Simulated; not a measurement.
Ge:

```
CELL_PARAMETERS angstrom
1.39715 -2.60052 0.00000
1.39715 2.60052 0.00000
0.00000 0.00000 2.69823
ATOMIC_POSITIONS crystal
Ge 0.50000 0.50000 0.00000
```

This isn't the form of Ge at room conditions, which is diamond.

- Program: an electronic-structure code
- Task: relaxation of cell and atoms
- Functional: RPBE
- Dispersion: D3(BJ)
- Potentials or basis: built-in PAW
- Cutoff: 420 eV (not typed: the program's choice for these potentials)
- k mesh: 11 × 11 × 10
- Occupations: fermi-dirac, width 0.05 eV
- Spin: no spin polarisation

At the start: volume 19.61 Å³/atom.

Problem. How do energy, volume and symmetry change on relaxing?

Solution. It ends after 8 steps and the volume is 15.68 Å³/atom (-20.0 %); space group P6/mmm (No. 191, to 0.05 Å).

Step by step:
```
step  energy change (eV)  largest force (eV/Å)  volume (Å³)
   1              0.0000                0.0000        19.61
   2             -0.1860                0.0000        17.47
   3             -0.2546                0.0000        15.69
   4             -0.2547                0.0000        15.68
   5             -0.2549                0.0000        15.69
   6             -0.2549                0.0000        15.68
   7             -0.2549                0.0000        15.68
   8             -0.2540                0.0000        15.68
```

Final structure:
```yaml
crystal:
  lattice:
    - [1.32990, -2.33207, 0.00000]
    - [1.32990, 2.33207, 0.00000]
    - [0.00000, 0.00000, 2.52838]
  atoms:
    - { symbol: Ge, position: [0.50000, 0.50000, 0.00000] }
```

Caveat: the volume moved by over 15 %; the plane-wave basis is chosen anew once the cell has moved, so the energies of steps on either side of that aren't comparable; pairwise dispersion overbinds metals, which lowers pressure and volume; the PAW data sets come from PBE, with cores solved anew for the run's functional, which leaves a small shift of forces and pressure.

Time and hardware: the RPBE+D3(BJ) cell relaxation behind this took 15 s of wall time on 2 threads of Arm Neoverse V1, with a peak memory of 0.34 GiB. The command was `dft run input.yaml --threads 2 --pin off --max-ram 5632MiB --backend cpu --events-out ev --progress --plain --runs-dir out`. The host was shared, and the program was a development build.
